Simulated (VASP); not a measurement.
Runs of VASP 6.6.1 on CsCaF3. Symmetry: Pm-3m, No. 221, cubic system. Conventional cell: a = 4.521 Å, b = 4.521 Å, c = 4.521 Å, α = 90.00°, β = 90.00°, γ = 90.00°. Cs (site symmetry m-3m) is surrounded by 12 F at 3.20 Å. Ca (site symmetry m-3m) is surrounded by 6 F at 2.26 Å. F (site symmetry 4/mmm) has 2 Ca at 2.26 Å as nearest neighbours. The cell comes from a database or a generator and needn't be the stable form of this composition.

```tsv
task	level	spin	cell	k mesh	cutoff (eV)	gap on the mesh (eV)	pressure (GPa)	relaxed volume (Å³/atom)
band structure	PW91	off	as given	6 × 6 × 6	520	7.19	-	-
band structure	RPBE	off	as given	6 × 6 × 6	520	7.45	5.3	-
band structure	BLYP	off	as given	6 × 6 × 6	520	(a)	-	-
relaxation of cell and atoms	RPBE	off	relaxed	6 × 6 × 6	600	6.79	-0.1	20.62
band structure	revPBE	off	as given	6 × 6 × 6	520	(b)	4.6	-
relaxation of cell and atoms	revPBE	off	relaxed	6 × 6 × 6	600	6.83	0.0	20.28
relaxation of cell and atoms	BLYP	off	relaxed	6 × 6 × 6	600	6.85	0.0	19.84
```

Alike in all rows: potentials or basis VASP PAW PBE potentials, release 64 (Cs_sv, Ca_sv, F); smearing fermi-dirac 0.05 eV.

Q: Estimate the missing entries.

A: (a) 7.32; (b) 7.39.

Caveats: the PAW data sets were made with another functional, which shifts forces and pressure a little; spin-orbit coupling is left out, which moves the levels of the heavy elements.

A k mesh can miss the band edges, and the runs leave out spin-orbit coupling on Cs.

Runs at the PBE level aren't shown here.

Wall-clock times with 5 atoms in the input: revPBE band structure, 41 s; revPBE cell relaxation, 44 s; RPBE cell relaxation, 52 s; RPBE band structure, 65 s; BLYP cell relaxation, 73 s; BLYP band structure, 78 s; PW91 band structure, 80 s. They ran on one MPI rank of Intel Xeon 6975P-C (Granite Rapids). Launch command: `mpirun -np 1 vasp_std > vasp.out`. The times give a sense of scale, and aren't a controlled comparison. The hosts were shared, so the times are rough.
